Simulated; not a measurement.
# CrSBr (Pmmn): band structure with PBEsol

Aim: the band structure of CrSBr with PBEsol.

Everything below comes from runs of the program. Logs are shortened: lines on timing, memory, paths and dates and some standing lists are left out, and cuts for length are marked.

**Experimental background.**

“Large Exciton Binding Energy in the Bulk van der Waals Magnet CrSBr”, 2024, arxiv:2403.13897 quotes, for a bulk crystal of CrSBr: band gap 1.5 ± 0.2 eV.

The runs below are set against these values where they give the same quantity.

### Step 1. The structure

Symmetry: Pmmn, No. 59, orthorhombic system. The conventional cell has a = 3.540 Å, b = 4.755 Å, c = 8.394 Å, α = 90.00°, β = 90.00°, γ = 90.00°. Br (site symmetry mm2) is surrounded by 2 Cr at 2.51 Å. Cr (site symmetry mm2) is surrounded by 4 S at 2.39 to 2.42 Å and 2 Br at 2.51 Å. Around S (site symmetry mm2) lie 4 Cr at 2.39 to 2.42 Å.

The cell is a database's computed one.

### Step 2. Band structure, PBEsol, collinear spin, ferromagnetic start

input.yaml reads:

```yaml
crystal:
  lattice:
    - [3.54045614, 0.0, 0.0]
    - [0.0, 4.75547185, 0.0]
    - [0.0, 0.0, 8.39404235]
  atoms:
    - { symbol: Br, position: [0.5, 0.5, 0.33404214] }
    - { symbol: Br, position: [0.0, 0.0, 0.66595786] }
    - { symbol: Cr, position: [0.0, 0.5, 0.1212566], spin: 3.0 }
    - { symbol: Cr, position: [0.5, 0.0, 0.8787434], spin: 3.0 }
    - { symbol: S, position: [0.0, 0.0, 0.07049857] }
    - { symbol: S, position: [0.5, 0.5, 0.92950143] }
hamiltonian:
  xc: pbesol
  pseudopotentials: { kind: paw }
magnetization:
  spin_polarized: true
kpoints:
  mp_grid: { grid: [8, 6, 3] }
  band_path:
    path:
      - [[0.0, 0.0, 0.0], [0.5, 0.0, 0.0], [0.5, 0.5, 0.0], [0.0, 0.5, 0.0], [0.0, 0.0, 0.0], [0.0, 0.0, 0.5], [0.5, 0.0, 0.5], [0.5, 0.5, 0.5], [0.0, 0.5, 0.5], [0.0, 0.0, 0.5]]
      - [[0.0, 0.5, 0.0], [0.0, 0.5, 0.5]]
      - [[0.5, 0.0, 0.5], [0.5, 0.0, 0.0]]
      - [[0.5, 0.5, 0.0], [0.5, 0.5, 0.5]]
    npoints: 14
scf:
  occupations: { method: fermi_dirac, width: 0.05 }
  n_extra_bands: 15
output:
  forces: true
  stress: true
  eigenvalues: true
  fatbands: true
```

Potentials or basis: built-in PAW.

The run is started by

```bash
$ dft run input.yaml --threads 2 --pin off --max-ram 5632MiB --backend cpu --events-out ev --progress --plain --runs-dir out
```

The program printed:

```text
Warning: RAYON_NUM_THREADS=2 ignored (pool sized by the plan → 2); use --threads N
scf.n_extra_bands = 15 over 27 filled bands (N_el = 54.0): the run solves 42 bands
Engine: dft, x86_64-unknown-linux-gnu
Pseudopotentials: kind: paw
Pseudopotential: Br, paw, valence charge 7, recommended cutoff 420 eV (normal), Br.paw
Pseudopotential: Cr, paw, valence charge 14, recommended cutoff 420 eV (normal), Cr.paw
Pseudopotential: S, paw, valence charge 6, recommended cutoff 420 eV (normal), S.paw
Functional definition: PBEsol
  exchange = pbesol_x
  correlation = pbesol_c
Crystal: 6 atoms, lattice volume = 141.327 Å³
Basis set: ecut = 420 eV, 2721 PW (Γ), exchange–correlation on 48×64×120 points (8 copies of the dense FFT grid, shifted against one another)
Bands: 42, of which v1, the nominal top of the filled ones, is band 27 counted from 1 (26 counted from 0)
Symmetry: 8 space group operations
Space group: Pmmn (ITA 59), of the structure as read, at distance tolerance 5.2e-5 Å
Magnetic group: BNS 59.405 (UNI 503), of the structure as read, at distance tolerance 5.2e-5 Å
k-points: 40 of 144
Non-local potential: Br, projectors of the file, l = 0: 2, l = 1: 2, l = 2: 2
Non-local potential: Cr, projectors of the file, l = 0: 3, l = 1: 2, l = 2: 3, l = 3: 1
Non-local potential: S, projectors of the file, l = 0: 2, l = 1: 2, l = 2: 2
PAW form: soft (Blöchl's): semilocal exchange-correlation on the pseudo side does not see the compensation charge
PAW frozen core: Br, regenerated for the run's functional, and the local potential with it (the file was generated under x = pbe(κ = 0.804, μ = 0.2195149727645171), c = pbe(β = 0.06672455060314922))
PAW frozen core: Cr, regenerated for the run's functional, and the local potential with it (the file was generated under x = pbe(κ = 0.804, μ = 0.2195149727645171), c = pbe(β = 0.06672455060314922))
PAW frozen core: S, regenerated for the run's functional, and the local potential with it (the file was generated under x = pbe(κ = 0.804, μ = 0.2195149727645171), c = pbe(β = 0.06672455060314922))
PAW one-centre angular grid: Br, 110 points (default); XC on 64 Gauss nodes
PAW one-centre angular grid: Cr, 590 points (default); XC on 64 Gauss nodes
PAW one-centre angular grid: S, 110 points (default); XC on 64 Gauss nodes
Initial density: superposition of atomic densities (chi_scale 0.1, normalization cell, long waves kept (reshape's long-wave potential 0.92 eV rms))
Starting moments: Σ|m| = 6 μB on 2 of 6 sites
Initial wavefunctions: pseudopotential atomic-orbital guess
[... 19 lines left out ...]
SCF iter  15: F=-13945.469338 eV  HF=-13945.469338 eV  |F-HF|=6.26e-10  |Δ(HF+E_count)|=   3.09e-8  Δρ=8.09e-7 (↑8.09e-7 ↓4.75e-7)  dr2=3.24e-9  dr2_m=6.44e-11  M=6.000 μB ∫|m|=6.661 μB  ethr=4.46e-11  ⟨swp⟩=11.5  Hψ=18273  notcnv=0
SCF 1 converged in 15 iterations: F = -13945.469338 eV  dr2 = 3.24e-9
NSCF: frozen V_eff on 172 k-points
SCF converged after 15 iterations
Magnetization: 6.0000 μB (30.0000 up, 24.0000 down)
Absolute magnetization: 6.6572 μB (∫|ρ↑−ρ↓|, with the PAW one-centre terms)
Spin contamination: 0.1288 ħ² per cell (⟨S²⟩ above its minimum at these occupations)
Per-site moments (μB) at R_I (Å): [(0.008090842634783895, 1.0373346386238878), (0.008090842634783955, 1.0373346386238878), (2.706923230257367, 0.9869464738661129), (2.7069232302573676, 0.9869464738661129), (-0.1014287302730196, 0.9869464738661129), (-0.1014287302730194, 0.9869464738661129)]
Free energy (F): -13945.469338 eV
Harris-Foulkes:  -13945.469338 eV  (|F-HF|=6.26e-10)
Internal energy: -13945.468321 eV  (E = F + TS)
E sigma→0 (E₀):  -13945.468830 eV
Entropy (-TS):   -0.001017 eV (-0.169 meV/atom)
Fermi energy:    5.673545 eV
--- Per-component energies (eV) ---
  E_band       = -688.567547
  E_kinetic    = 1160.403960
  E_local      = -6831.278266  (includes V_loc(G=0)·N_el)
  E_nonlocal   = 364.465428
  E_hartree    = 2932.823867
  E_xc         = -988.772015
  E_vxc        = -732.561927  (∫ρ·V_xc dr)
  E_paw        = -7912.489917  (= ΣΔE_a)
  E_vpaw       = -515.249703  (= ΣTr[D̂ρ^β])
  E_aug_tail   = 0.000734  (compensation charges beyond the density's cutoff)
  E_ewald      = -2671.250551
  E_core_change = 0.628438  (= ΣΔE_core)
  E_smearing   = -0.001017  (= −TS)
  E_closure    = 0.000000  (closes the sum)
  Σ components = -13945.469338   (vs F -13945.469338, Δ=0.00e0)
--- Forces (eV/Å), atoms counted from 1 ---
  atom   1  Br     0.00000000     0.00000000    -0.26402733
  atom   2  Br     0.00000000     0.00000000     0.26402733
  atom   3  Cr     0.00000000     0.00000000    -0.11820925
  atom   4  Cr     0.00000000     0.00000000     0.11820925
  atom   5  S      0.00000000     0.00000000    -0.34159646
  atom   6  S      0.00000000     0.00000000     0.34159646
  max |Σ_I F_I| component: 0.00e0 eV/Å
--- Stress (GPa, compression-positive) ---
       -3.135424       0.000000       0.000000
        0.000000      -3.031313       0.000000
        0.000000       0.000000      -2.471209
  P = ⅓ Tr σ = -2.8793 GPa (-28.793 kbar)
--- Band table (eV; the first three rows and the last of 80) ---
  k-point 0 ↑: bands = ["-67.0221", "-67.0208", "-38.5226", "-38.5120", "-38.4939", "-38.4860", "-38.4542", "-38.4491", "-9.5147", "-9.2178", "-8.0991", "-6.4504", "0.0431", "0.5045", "1.1322", "1.7868", "2.4019", "2.6010", "2.7189", "2.7284", "3.3196", "3.9100", "3.9442", "4.1986", "4.3936", "4.4828", "4.5644", "4.7916", "5.2922", "5.3959", "5.9572", "6.0086", "7.3063", "7.4406", "10.1451", "10.2621", "12.1297", "12.7481", "12.8733", "13.3728", "14.0030", "14.8781"]
  k-point 1 ↑: bands = ["-67.0221", "-67.0208", "-38.5226", "-38.5120", "-38.4939", "-38.4860", "-38.4542", "-38.4491", "-9.4504", "-9.3019", "-8.0767", "-6.4503", "0.0452", "0.3568", "1.3529", "1.7926", "2.3684", "2.4686", "2.8719", "2.8916", "3.3915", "3.5865", "3.9443", "4.2252", "4.3935", "4.4827", "4.4878", "4.7205", "5.1149", "5.5617", "5.8603", "6.0972", "7.3590", "7.4247", "10.4763", "10.8392", "11.9974", "12.3211", "12.9923", "13.0256", "13.6809", "14.5657"]
  k-point 2 ↑: bands = ["-67.0220", "-67.0208", "-38.5224", "-38.5134", "-38.4929", "-38.4863", "-38.4538", "-38.4495", "-9.4754", "-9.2223", "-8.0025", "-6.5544", "-0.2008", "0.7811", "1.0194", "1.8046", "2.3398", "2.5107", "2.5838", "2.7655", "3.3194", "3.7441", "3.7926", "3.8790", "4.3179", "4.5771", "4.7167", "4.9164", "4.9751", "4.9952", "6.4609", "6.9999", "7.3553", "7.4986", "10.5633", "10.5897", "12.1742", "12.3618", "12.4151", "13.4800", "14.3594", "14.6980"]
  k-point 39 ↓: bands = ["-64.0600", "-64.0600", "-35.6033", "-35.6033", "-35.5894", "-35.5894", "-35.5357", "-35.5357", "-8.8779", "-8.8779", "-6.8680", "-6.8680", "-0.1856", "-0.1856", "1.4126", "1.4126", "2.1578", "2.1578", "2.6100", "2.6100", "2.8633", "2.8633", "3.6972", "3.6972", "7.1586", "7.1586", "7.6506", "7.6506", "7.7735", "7.7735", "8.8988", "8.8988", "9.0749", "9.0749", "11.9249", "11.9249", "12.8086", "12.8086", "13.7175", "13.7175", "14.3228", "14.3228"]
```

Run time: 50 s. Hardware: 2 threads of Intel Xeon Platinum 8375C at 2.90GHz (Ice Lake), shared host; peak memory 1.1 GiB.

What came out:

- Free energy: -13945.4693 eV
- Pressure: -2.9 GPa
- Largest force: 0.342 eV/Å
- Band gap on the k mesh: 0.30 eV, direct
- Band gap along the path: 0.25 eV, direct
- Net moment: 6.00 μB per cell
- Absolute moment: 6.66 μB per cell
- Site moments: Br +0.01; Cr +2.71; S -0.10 μB

Forces in eV/Å, atoms in the order of the input:
```
Br   0.000  0.000 -0.264
Br   0.000  0.000  0.264
Cr   0.000  0.000 -0.118
Cr   0.000  0.000  0.118
S    0.000  0.000 -0.342
S    0.000  0.000  0.342
```

Levels at the corners of the path, in eV from the valence-band top:
Spin up:
```tsv
point	band 28	band 29	band 30	band 31	band 32	band 33
Γ	-0.80	-0.30	-0.20	0.36	0.42	1.71
X	-0.89	-0.57	-0.57	0.30	0.30	1.69
S	-0.87	-0.56	-0.56	1.84	1.84	2.30
Y	-0.61	-0.48	-0.48	2.00	2.00	2.27
Γ	-0.80	-0.30	-0.20	0.36	0.42	1.71
Z	-0.90	-0.51	0.00	0.25	0.52	1.80
U	-0.89	-0.54	-0.54	0.31	0.31	1.69
R	-0.88	-0.61	-0.61	1.74	1.74	2.23
T	-0.62	-0.59	-0.59	2.00	2.00	2.18
Z	-0.90	-0.51	0.00	0.25	0.52	1.80
Y	-0.61	-0.48	-0.48	2.00	2.00	2.27
T	-0.62	-0.59	-0.59	2.00	2.00	2.18
U	-0.89	-0.54	-0.54	0.31	0.31	1.69
X	-0.89	-0.57	-0.57	0.30	0.30	1.69
S	-0.87	-0.56	-0.56	1.84	1.84	2.30
R	-0.88	-0.61	-0.61	1.74	1.74	2.23
```
Spin down:
| point | band 22 | band 23 | band 24 | band 25 | band 26 | band 27 |
| --- | --- | --- | --- | --- | --- | --- |
| Γ | -1.31 | -0.80 | -0.72 | 1.04 | 1.13 | 1.21 |
| X | -2.16 | -1.90 | -1.90 | 1.31 | 1.31 | 1.76 |
| S | -2.65 | -1.96 | -1.96 | 1.59 | 1.59 | 2.11 |
| Y | -1.80 | -1.73 | -1.73 | 1.11 | 1.11 | 1.91 |
| Γ | -1.31 | -0.80 | -0.72 | 1.04 | 1.13 | 1.21 |
| Z | -1.96 | -0.89 | -0.79 | 1.09 | 1.13 | 1.20 |
| U | -2.17 | -1.91 | -1.91 | 1.35 | 1.35 | 1.78 |
| R | -2.76 | -1.87 | -1.87 | 1.56 | 1.56 | 2.04 |
| T | -1.79 | -1.21 | -1.21 | 1.11 | 1.11 | 1.90 |
| Z | -1.96 | -0.89 | -0.79 | 1.09 | 1.13 | 1.20 |
| Y | -1.80 | -1.73 | -1.73 | 1.11 | 1.11 | 1.91 |
| T | -1.79 | -1.21 | -1.21 | 1.11 | 1.11 | 1.90 |
| U | -2.17 | -1.91 | -1.91 | 1.35 | 1.35 | 1.78 |
| X | -2.16 | -1.90 | -1.90 | 1.31 | 1.31 | 1.76 |
| S | -2.65 | -1.96 | -1.96 | 1.59 | 1.59 | 2.11 |
| R | -2.76 | -1.87 | -1.87 | 1.56 | 1.56 | 2.04 |

Caveat: only a ferromagnetic start was run, and an antiferromagnetic order may lie lower in energy; the PAW data sets come from PBE, with cores solved anew for the run's functional, which leaves a small shift of forces and pressure.

### Step 3. Against experiment

Step 2. Against the measured gap of CrSBr, 1.5 eV (quoted in “Large Exciton Binding Energy in the Bulk van der Waals Magnet CrSBr”, 2024, arxiv:2403.13897), the calculated 0.25 eV is off by -1.25 eV. So large a miss can be the level of theory's own, or it may mean another phase, state or a wrong row. Spin-orbit coupling on Br is left out. The value is that of PBEsol, without temperature or zero-point motion. Semilocal functionals fall short of measured gaps as a rule. The run's magnetic order (collinear spin, ferromagnetic start) needn't be the measured crystal's. The cell is a database's relaxed one, not the measured one, which moves gaps too.
